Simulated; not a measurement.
Crystal: TiAs.

```
As Ti
1.0
     3.68019    0.00000    0.00000
    -1.84009    3.18714    0.00000
     0.00000    0.00000    6.02367
As Ti
2 2
Direct
  0.33333 0.66667 0.25000
  0.66667 0.33333 0.75000
  0.00000 0.00000 0.00000
  0.00000 0.00000 0.50000
```

The cell is a database's computed one.

- Program: an electronic-structure code
- Task: relaxation of cell and atoms
- Functional: RPBE
- Potentials or basis: built-in PAW
- Cutoff: 420 eV (not typed: the program's choice for these potentials)
- k mesh: 8 × 8 × 5
- Occupations: fermi-dirac, width 0.05 eV
- Spin: no spin polarisation

At the start: volume 17.66 Å³/atom.

Q: Where does the relaxation end?

A: It ends after 5 steps and the volume is 18.20 Å³/atom (+3.0 %); space group P6_3/mmc (No. 194, to 0.05 Å).

The path:
```tsv
step	energy change (eV)	largest force (eV/Å)	volume (Å³)
1	0.0000	0.0000	70.65
2	-0.0265	0.0000	73.71
3	-0.0311	0.0000	72.86
4	-0.0311	0.0000	72.80
5	-0.0314	0.0000	72.80
```

Final structure:
```
As Ti
1.0
     3.69138    0.00000    0.00000
    -1.84569    3.19683    0.00000
     0.00000    0.00000    6.16897
As Ti
2 2
Direct
  0.33333 0.66667 0.25000
  0.66667 0.33333 0.75000
  0.00000 0.00000 0.00000
  0.00000 0.00000 0.50000
```

Caveat: the plane-wave basis is chosen anew once the cell has moved, so the energies of steps on either side of that aren't comparable; the PAW data sets come from PBE, with cores solved anew for the run's functional, which leaves a small shift of forces and pressure.

Run time: a run of the RPBE cell relaxation behind this (4 atoms in its input) took 13 s (wall time) on one thread of Intel Xeon at 2.3 GHz, with a peak memory of 0.42 GiB. Command: `dft run input.yaml --threads 1 --pin off --max-ram 3584MiB --backend cpu --events-out ev --progress --plain --runs-dir out`. The host was shared with other jobs. The program was a development build.
